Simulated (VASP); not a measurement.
Here is a VASP 6.6.1 calculation.

INCAR

```
SYSTEM = ZrB
PREC     = Accurate       ! precision mode
ENCUT    = 520            ! plane-wave cutoff, eV
EDIFF    = 1E-6           ! SCF threshold, eV
ISMEAR   = 0              ! smearing method
SIGMA    = 0.15           ! smearing width, eV
LREAL    = .FALSE.        ! projectors in reciprocal space
LASPH    = .TRUE.         ! aspherical terms in the spheres
NELM     = 60             ! most SCF steps
ALGO     = Fast           ! electronic algorithm
ISIF     = 2              ! what is computed and relaxed
LWAVE    = .FALSE.        ! write WAVECAR
LCHARG   = .TRUE.         ! write CHGCAR
GGA      = PE             ! functional
LELF     = .TRUE.         ! ELF
LVHAR    = .TRUE.       
NBANDS   = 14             ! bands
```

The input KPOINTS:

```
regular mesh
0
G
  20 20 20
  0 0 0
```

POSCAR

```
ZrB
1.0
   -0.5038604225      2.1023141766      2.1023141766
    2.1023141766     -0.5038604225      2.1023141766
    2.1023141766      2.1023141766     -0.5038604225
Zr B
1 1
Direct
    0.0000000000      0.0000000000      0.0000000000
    0.5000000000      0.5000000000      0.5000000000
```

Potentials or basis: VASP PAW PBE potentials, release 64 (Zr_sv, B).

Launch:

```bash
$ cat potpaw_PBE.64/Zr_sv/POTCAR potpaw_PBE.64/B/POTCAR > POTCAR
$ mpirun -np 1 vasp_std > vasp.out
```

(1) What does it give for the pressure?

(2) Estimate the band gap on the k mesh.

Results:

(1) 30.4 GPa.

(2) none (metal or under the smearing width).

Caveat: the pressure on the cell as given is tens of GPa.

The PBE single point behind this (2 atoms in its input) needed 3.6 min of wall time on one MPI rank of Intel Xeon Platinum 8488C (Sapphire Rapids). The host was shared, so the time is rough.
